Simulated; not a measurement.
**Nb2O5: the gap under pressure**

Nb2O5, C2/m, a = 12.895 Å, b = 3.824 Å, c = 3.983 Å, β = 90.7°. The structure is a Materials Project entry; whether it is the stable form wasn't checked. The program: r2SCAN, PAW, 500 eV, Γ-centred 6×6×6 mesh on 7 atoms, Gaussian smearing 0.02 eV; no spin polarisation. Cell and atoms are relaxed at each pressure, and no other structure is tried, so the rows at high pressure may lie past a change of phase. The gap is sought over the whole zone. The pressures are the targets, met within 0.01 GPa.

```tsv
P (GPa)	gap y (eV)
-2.0	?
0.0	2.735
2.0	2.703
5.0	2.676
10.0	2.659
20.0	2.708
```

Question: Fit y = E0 + αP + βP² to the other rows and predict the missing gap.

Answer: Least squares on the rows shown. y = 2.7318 − 0.013943 P + 0.00063905 P². So α = -13.9 meV/GPa, but the rows at 0 and 2 GPa alone give -16 meV/GPa, so the parabola doesn't give the slope at zero pressure. With a term in P³ added, the coefficient of P becomes -0.01716, 23 % more, which shows how far this figure hangs on the form. At P = -2.0 the fit asked for gives 2.762 eV. The run gave 2.777 eV, so the fit is 0.015 eV too low, 13 % of the span of the series, against an rms of 0.003 eV on the fitted rows. The row lies outside the fitted range. With a term in P³ added, a fit to the same known rows predicts 2.773 eV, so most of the miss is curvature that the known rows already hold.

Semilocal functionals give gaps under the measured ones; changes of the gap mostly carry over better.

Time and hardware: 11 of the runs behind this (inputs of 7 atoms) needed 18 to 79 s of wall time each (median 41 s), on 2 threads of Arm Neoverse V2 or virtual AMD Turin (Zen 5). Among them: r2SCAN cell relaxation, 79 s. Launch command: `dft run input.yaml --threads 2 --pin off --max-ram 5120MiB --backend cpu --events-out ev --progress --plain --runs-dir out`. The hosts were shared with other jobs. The program was a development build.
